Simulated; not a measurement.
# Which way does AlAs + YN ⇌ AlN + YAs run?

Plane-wave DFT with scalar-relativistic PAW potentials, cutoff 420 eV, Γ-centred meshes chosen by cell and gap, Gaussian smearing with energies taken to zero width. Every cell was relaxed (cell and atoms) in a run of its own, within the symmetry of its start. Functional: PBE.

Total energies hold large constants for each element; a whole number of eV per atom of each element is taken off below, which cancels in a balanced reaction.

| compound | lowest structure computed | structures tried | V (Å³/atom) | gap on mesh (eV) | E (eV per formula unit, common shift removed) |
| --- | --- | --- | --- | --- | --- |
| AlAs | F-43m | 7 | 23.49 | 1.50 | -0.6144 |
| YN | Fm-3m | 5 | 14.76 | 0.21 | -3.0810 |
| AlN | P6_3mc | 4 | 10.65 | 4.03 | -2.2540 |
| YAs | Fm-3m | 6 | 24.71 | 0.00 | -2.9449 |

Problem. Work out the reaction energy at 0 K.

Solution. ΔE = E(AlN) + E(YAs) − E(AlAs) − E(YN) = -1.504 eV, or -145 kJ per mole of reaction (-376 meV/atom). The right side is lower: Al takes N and Y takes As. Pauling's electronegativities (Y 1.22, Al 1.61; As 2.18, N 3.04) would pair Y with N, the most ionic bond; the result goes the other way, so matching of sizes, lattice energies or covalent bonding outweigh it. All four are computed as solids; where they are solids at ordinary conditions entropy changes little. A lower structure that wasn't tried would shift the value, and mixed crystals may lie lower than either side.

Cost: 4 timed runs behind this (PBE cell relaxation; inputs of 2 to 4 atoms) took 4.5 to 34 s of wall time each, on 1 to 4 threads of various Arm Neoverse and Intel Xeon processors. Launch command of the longest: `dft run input.yaml --threads 1 --pin off --max-ram 2560MiB --backend cpu --events-out ev --progress --plain --runs-dir out`. The hosts were shared, so the times are rough. The program was a development build.
